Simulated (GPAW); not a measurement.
Runs of GPAW 26.7.0 on FeO (Wuestite). The structure is cubic, space group Fm-3m (No. 225). Conventional cell: a = 4.311 Å, b = 4.311 Å, c = 4.311 Å, α = 90.00°, β = 90.00°, γ = 90.00°. Fe (site symmetry m-3m) has 6 O at 2.16 Å as nearest neighbours. O (site symmetry m-3m) is surrounded by 6 Fe at 2.16 Å. 

```tsv
task	level	potentials or basis	cell	cutoff (eV)	band path	band points	convergence	supercell	supercell k mesh	gap on the mesh (eV)	pressure (GPa)	moment (μB)	relaxed volume (Å³/atom)
band structure	revPBE	the program's PAW data sets (release 1.2.1) made for this functional, pw	as given	800	GXWKGLUWLK,UX	100	-	-	-	-	5.2	4.00	-
phonons	PW91+D3(BJ)	PAW data sets generated in the run's folder for this functional, pw	relaxed	680	-	-	density=1e-06 eigenstates=1e-09	1 × 1 × 1	11 × 11 × 11	none	0.0	4.00	-
relaxation of cell and atoms	revPBE+D4	the program's PAW data sets (release 1.2.1) made for this functional, pw	relaxed	800	-	-	density=1e-05 forces=0.0001	-	-	none	0.0	4.00	9.85
relaxation of cell and atoms	RPBE	the program's PAW data sets (release 1.2.1) made for this functional, pw	relaxed	800	-	-	density=1e-05 forces=0.0001	-	-	none	-0.1	4.00	(a)
relaxation of cell and atoms	PBEsol	PAW data sets generated in the run's folder for this functional, pw	relaxed to -1 GPa	800	-	-	density=1e-05 forces=0.0001	-	-	none	-1.2	4.00	-
```

Alike in all rows: spin collinear, ferromagnetic start; k mesh 11 × 11 × 11; smearing fermi-dirac 0.05 eV.

Fill in the values left out.

(a) 10.38.

Caveats: a cell with one magnetic atom can't hold antiferromagnetic order, which such compounds often take; semilocal functionals often make such compounds metallic where correlation or magnetic order opens a gap, which also shifts bond lengths; each step starts from the last one's moments, so a moment once lost doesn't come back (some runs); the real-space grid changes only in steps as the cell moves (some runs); pairwise dispersion overbinds metals, which lowers pressure and volume (some runs); the cutoff is short for stress and forces, so pressures can be off by a GPa or more (some runs).

A gap of «none» marks a metal or a gap under the smearing width.

Wall-clock times: revPBE band structure (2 atoms), 47 s; revPBE+D4 cell relaxation (2 atoms), 2.8 min; PBEsol cell relaxation (2 atoms), 3.4 min; PW91+D3(BJ) phonon run, 4.7 min; RPBE cell relaxation (2 atoms), 5.4 min. They ran on one thread of Arm Neoverse V2 or Intel Xeon Platinum 8488C (Sapphire Rapids). This isn't a like-for-like benchmark. The hosts were shared with other jobs.
